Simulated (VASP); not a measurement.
**TlSn in VASP: convergence with SIGMA**

TlSn, a slab with vacuum:

```
Sn Tl
1.0
     3.61473    0.00000    0.00000
     0.00000    3.61473    0.00000
     0.00000    0.00000   25.93750
Sn Tl
3 3
Direct
  0.50000 0.50000 0.28916
  0.50000 0.50000 0.45783
  0.50000 0.50000 0.62651
  0.00000 0.00000 0.37349
  0.00000 0.00000 0.54217
  0.00000 0.00000 0.71084
```

```yaml
Program: VASP 6.6.1
Task: single point
Functional: PBEsol
Potentials_or_basis: VASP PAW PBE potentials, release 64 (Sn_d, Tl_d)
Cutoff: 520 eV
k_mesh: 7 × 7 × 1
Occupations: gaussian, width 0.3 eV
Spin: no spin polarisation
```

These are the settings of the first run; the series varies SIGMA, with any setting tied to it.

Hardware: 1 thread of Intel(R) Xeon(R) 6975P-C (Granite Rapids), on a shared host.

**Question.** The values tried are 0.3 eV, 0.2 eV, 0.15 eV, 0.1 eV, 0.05 eV, 0.02 eV, 0.01 eV, loosest first. From which on does the largest force stay within 0.005 eV/Å of the tightest run that finished?

**Answer.** From 0.02 eV on.

```
  SIGMA  energy less the tightest run, at zero smearing (meV/atom)  largest force (eV/Å)  SCF cycles  CPU time (s)  peak memory (GiB)
 0.3 eV                                                       0.24                 0.131          25           170               0.46
 0.2 eV                                                      -0.26                 0.102          25           160               0.45
0.15 eV                                                      -0.47                 0.113          25           160               0.45
 0.1 eV                                                      -0.53                 0.126          25           170               0.46
0.05 eV                                                      -0.26                 0.130          25           150               0.45
0.02 eV                                                      -0.07                 0.142          25           170               0.46
0.01 eV                                                       0.00                 0.143          25           170               0.46
```

Against the tightest run, the energy stays within 1 meV/atom from 0.3 eV on. Narrower smearing needs a denser k mesh, so at a fixed mesh the narrowest width isn't the most accurate. The tightest run that finished is the yardstick and may itself not be fully converged.

Caveat, for the tightest run too: the PAW data sets were made with another functional, which shifts forces and pressure a little. Spin-orbit coupling is left out, which matters for the levels of Tl.
